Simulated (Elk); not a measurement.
An Elk run on Mn with settings drawn from a wide range, so not all are converged; totals and levels move with the basis, and no second program has checked them. All numbers below come from DFT, PBEsol, all-electron APW+lo, Dirac cores, scalar-relativistic bands (Elk 11.2.3 with local patches). Elk's input is in atomic units.

Command: `OMP_NUM_THREADS=1 elk` The run took 88 s on 1 thread of Arm Neoverse N1, on a shared host, peak memory 0.09 GiB.

```
tasks
  0
  110
  115
  195

xctype
  22

rgkmax
  8

gmaxvr
  18

lmaxapw
  8

lmaxo
  8

lmaxi
  3

nrmtscf
  2.5

nempty
  4

epspot
  1e-06

epsengy
  0.0001

maxscl
  60

swidth
  0.0005

stype
  3

lradstp
  4

mixtype
  3

hmaxvr
  6

tforce
  .false.

lorbcnd
  .true.

autolinengy
  .true.

sppath
  './'

avec
  4.72449339009 0.00000000000 0.00000000000
  -2.36224669503 4.09153129583 0.00000000000
  0.00000000000 0.00000000000 7.65879413666

atoms
  1
  'Mn.in'
  2
  0.666666666667 0.333333333333 0.750000000000   0.000 0.000 0.000
  0.333333333333 0.666666666667 0.250000000000   0.000 0.000 0.000

ngridk
  12 12 7
```

Muffin-tin radii in the species files: Mn 1.94 bohr.

The cell is the one relaxed in the Materials Project (mp-2647025), not relaxed further here; entries there can be hypothetical. The listed cell was then made from it by scaling, straining or moving an atom.

Spin polarisation is left out, and whether a magnetic state lies lower isn't shown here.

**Question.** What does the run give?

**Answer.** It converged; total energy -2315.1004 Ha, charge error 0.0001 e; sphere charges Mn1 22.84, Mn2 22.84 e; gap none; Mn1 core levels 1s 6414.7, 2s 736.4, 2p1/2 630.0, 2p3/2 619.6 eV below the Fermi level; 15 SCF iterations.
